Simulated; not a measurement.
**TiTeSe under changes of volume**

One of the cells (26.010 Å³/atom); the others are scaled copies at fixed shape and fractional positions:

```xyz
3
Lattice="3.6851 0.0000 0.0000 -1.8426 3.1914 0.0000 0.0000 0.0000 6.6348" Properties=species:S:1:pos:R:3 pbc="T T T"
Te    1.8426    1.0638    1.6698
Se    0.0000    2.1276    5.1062
Ti    0.0000    0.0000    6.4935
```

The cell comes from a database or a generator and needn't be the stable form of this composition.

- Program: an electronic-structure code
- Functional: PBE
- Potentials or basis: built-in PAW
- Cutoff: 420 eV (not typed: the program's choice for these potentials)
- k mesh: 8 × 8 × 4
- Occupations: fermi-dirac, width 0.05 eV
- Spin: no spin polarisation

```tsv
volume (Å³/atom)	energy over the lowest point (meV/atom)	pressure (GPa)	largest force (eV/Å)
24.449	25.79	5.1	0.833
24.970	12.02	3.4	0.602
25.490	3.59	1.8	0.387
26.010	0.00	0.4	0.188
26.530	0.77	-0.9	0.072
27.050	5.47	-2.0	0.241
27.571	?	?	?
```

Problem. What does the run at 27.571 Å³/atom give?

Solution. Energy over the lowest point 13.73 meV/atom; pressure -3.1 GPa; largest force 0.400 eV/Å.

Worked out: A Birch-Murnaghan fit of order 3 (a polynomial in V^(-2/3)) to the other rows has its minimum at 26.17 Å³/atom with B0 = V·E''(V) = 65 GPa and B' = 4.0 at fixed shape and positions, which overstates the stiffness. It gives 13.77 meV/atom at 27.571 Å³/atom, against the run's 13.73, and -dE/dV = -3.1 GPa, against -3.1.

Energies are extrapolated to zero smearing.

Caveats: this functional lacks dispersion, which binds the layers, so the pressure and a relaxed spacing across them are unreliable.

Cost: 7 timed runs behind this (PBE single point; inputs of 3 atoms) needed 4 to 6.5 s of wall time each (median 5.3 s), on 2 threads of Intel Xeon at 2.7 GHz. Launch command: `dft run input.yaml --threads 2 --pin off --max-ram 5120MiB --backend cpu --events-out ev --progress --plain --runs-dir out`. The hosts were shared with other jobs. The program was a development build.
